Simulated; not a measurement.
NaHg2 single point

Input file of the program:

```yaml
crystal:
  lattice:
    - [2.548929, 4.414872, 0.0]
    - [-2.548929, 4.414872, 0.0]
    - [0.0, 0.0, 3.274631]
  atoms:
    - { symbol: Hg, position: [0.3333, 0.3334, 0.5] }
    - { symbol: Hg, position: [0.6666, 0.6667, 0.5] }
    - { symbol: Na, position: [0.0, 0.0, 0.0] }
  symmetry: { tolerance: 0.0003 }
kpoints:
  mp_grid: { grid: [8, 8, 10], shift: [0, 0, 0] }
  band_path:
    path:
      - [0.0, 0.0, 0.0]
      - [0.49999996, -1.4e-07, 0.0]
      - [0.66666652, 0.33333312, 0.0]
      - [0.0, 0.0, 0.0]
      - [0.0, 0.0, 0.5]
      - [0.49999996, -1.4e-07, 0.5]
      - [0.66666652, 0.33333312, 0.5]
      - [0.0, 0.0, 0.5]
      - [0.49999996, -1.4e-07, 0.5]
      - [0.49999996, -1.4e-07, 0.0]
      - [0.66666652, 0.33333312, 0.5]
    npoints: 6
magnetization:
  spin_polarized: false
scf:
  occupations: { method: fermi_dirac }
  lower_state_search: "off"
  max_iter: 200
hamiltonian:
  pseudopotentials: { kind: paw }
  xc: pbe
basis:
  ecutwfc: 420
  fft_grid_basis: typed
output:
  forces: true
  stress: true
  eigenvalues: true
  bader: true
  populations: true
  elf: true
  write_potential: true
  volumetric_format: npy
  dos:
    e_range: [-12, 8]
    de: 0.05
    projected: { site_lists: { Hg: [Hg], Na: [Na] } }
checkpoint:
  read: saved_state
```

The saved state is an earlier solution for the same cell, perhaps on another mesh. 

Output (shortened):

```
Warning: the atoms were moved onto the symmetric positions of the space group found under crystal.symmetry.tolerance 3.0e-4 (fractional; no operation is sought that the atoms, as they stand in a round, miss by more than twice it, and no atom is moved by as much as it), and the run uses the moved positions.
Pseudopotentials: kind: paw
Pseudopotential: Hg, paw, valence charge 20, recommended cutoff 420 eV (normal), Hg.paw
Pseudopotential: Na, paw, valence charge 9, recommended cutoff 420 eV (normal), Na.paw
Functional definition: PBE
  exchange = pbe_x(kappa = kappa, mu = beta*pi^2/3)
  correlation = pbe_c(beta = beta)
Crystal: 3 atoms, lattice volume = 73.700 Å³
Basis set: ecut = 420 eV, 1445 PW (Γ), exchange–correlation on 72×72×48 points (8 copies of the dense FFT grid, shifted against one another)
Bands: 30, of which v1, the nominal top of the filled ones, is band 25 counted from 1 (24 counted from 0)
Symmetry: 24 space group operations
Space group: P6/mmm (ITA 191), of the structure as read, at distance tolerance 1.3e-3 Å
k-points: 60 of 640
Initial density: read from a saved state, or passed on in memory by an earlier SCF of this step, an earlier step, the calling program or the single point that the run made first
Functional: x = pbe(κ = 0.804, μ = 0.2195), c = pbe(β = 0.0667)
SCF iter   1: F=—  Δρ=9.39e-4  dr2=8.45e-4
SCF iter   2: F=—  Δρ=5.14e-4  dr2=2.91e-4
SCF iter   3: F=—  Δρ=1.62e-4  dr2=3.88e-5
SCF iter   4: F=—  Δρ=4.92e-5  dr2=4.36e-6
SCF iter   5: F=—  Δρ=2.49e-5  dr2=7.48e-7
SCF iter   6: F=—  Δρ=1.03e-5  dr2=1.35e-7
SCF iter   7: F=-29114.0549 eV  Δρ=5.59e-6  dr2=2.11e-8
Free energy (F): -29114.0549 eV
Harris-Foulkes:  -29114.0549 eV  (|F-HF|=1.26e-8)
Internal energy: -29114.0207 eV  (E = F + TS)
E sigma→0 (E₀):  -29114.0378 eV
Entropy (-TS):   -0.0341 eV (-11.383 meV/atom)
Fermi energy:    10.7270 eV
--- Per-component energies (eV) ---
  E_band       = -1106.9395
  E_kinetic    = 1329.9430
  E_local      = -7019.2872  (includes V_loc(G=0)·N_el)
  E_nonlocal   = 257.8610
  E_hartree    = 2912.2027
  E_xc         = -481.2570
  E_vxc        = -576.5337  (∫ρ·V_xc dr)
  E_paw        = -20151.6877  (= ΣΔE_a)
  E_vpaw       = -923.3341  (= ΣTr[D̂ρ^β])
  E_aug_tail   = 0.0018  (compensation charges beyond the density's cutoff)
  E_ewald      = -5961.7973
  E_smearing   = -0.0341  (= −TS)
--- Stress (GPa, compression-positive) ---
        1.5096       0.0000       0.0000
        0.0000       1.5096       0.0000
        0.0000       0.0000       1.2781
  P = ⅓ Tr σ = 1.4324 GPa (14.324 kbar)
```

Origin: a database entry at a rescaled volume.

The run behind this (3 atoms in its input) needed 13 s (wall time) on one thread (processor not recorded). The program was a development build.
